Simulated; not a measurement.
# A trial form of ScAl

Theory: DFT PBE, scalar-relativistic, plane waves, PAW. Cutoff 420 eV, Gaussian smearing, Γ-centred meshes. Cell and atoms relax first on a coarse mesh and then on a finer one. In between, the cell is made exact in the group found at 0.06 Å. In metals the finer mesh still leaves noise of several meV/atom or more. The steps can't lower the symmetry of their start. No spin polarisation.

Recipe of this trial structure of ScAl: random cell by space group and Wyckoff sites (Pmmm, No. 47). The dimensions are guesses.

```cif
data_structure
_symmetry_space_group_name_H-M 'Pmmm'
_symmetry_Int_Tables_number 47
_cell_length_a 2.6129
_cell_length_b 2.8185
_cell_length_c 5.4020
_cell_angle_alpha 90.000
_cell_angle_beta 90.000
_cell_angle_gamma 90.000
_cell_volume 39.78
loop_
_atom_site_label
_atom_site_type_symbol
_atom_site_symmetry_multiplicity
_atom_site_Wyckoff_symbol
_atom_site_fract_x
_atom_site_fract_y
_atom_site_fract_z
_atom_site_occupancy
Sc1 Sc 1 c 0.00000 0.00000 0.50000 1
Al1 Al 1 b 0.50000 0.00000 0.00000 1
```

Energies over the elements count from the elements' standard structures at the same level, with no fitted energy shifts.

Task: Which structure results?

Result: The symmetry stays Pmmm (No. 47). The volume per atom grows by 8.3 %, from 19.9 to 21.5 Å³. The shortest distance goes from 2.61 Å (Al–Al and Sc–Sc) to 2.87 Å (Al–Al and Sc–Sc). The energy falls by about 0.16 eV/atom (the start's value is from the coarse mesh). The end is written in a standard setting, so origin, axes and order of atoms can differ from the start's. Conventional cell: a = 2.870 Å, b = 3.001 Å, c = 5.003 Å. Sc is surrounded by 4 Sc at 2.87–3.00 Å and 4 Al at 2.92 Å; Al is surrounded by 4 Al at 2.87–3.00 Å and 4 Sc at 2.92 Å.

```xyz
2
Lattice="2.8704 0.0000 0.0000 0.0000 3.0010 0.0000 0.0000 0.0000 5.0026" Properties=species:S:1:pos:R:3 pbc="T T T"
Sc    0.0000    0.0000    2.5013
Al    0.0000    1.5005    0.0000
```

Task: How does it come out in energy, and is it a metal?

Result: The formation energy is +0.16 eV/atom and the gap on the 18×18×12 mesh of the 2-atom cell is 0 eV (a metal).

The separate elements lie lower, so it is unstable against them.

The last run used Gaussian smearing of 0.10 eV. The cell is a metal run without spin; a magnetic state may lie lower. Symmetry constrained the relaxation, so the result can be a saddle point. Another cell of ScAl relaxed alike, in Pm-3m (a Materials Project cell), lies 0.60 eV/atom lower, so this cell isn't the stable form at this level.

Wall times with 2 atoms in the input, where recorded: PBE single point (2 runs), 1.5 to 5.1 s each; PBE cell relaxation (3 runs), 7.8 to 92 s each. They ran on one thread of Arm Neoverse V2. Launch command: `dft run input.yaml --threads 1 --pin off --max-ram 2560MiB --backend cpu --events-out ev --progress --plain --runs-dir out`. The times give a sense of scale, and aren't a controlled comparison. The hosts were shared, so the times are rough. The program was a development build.
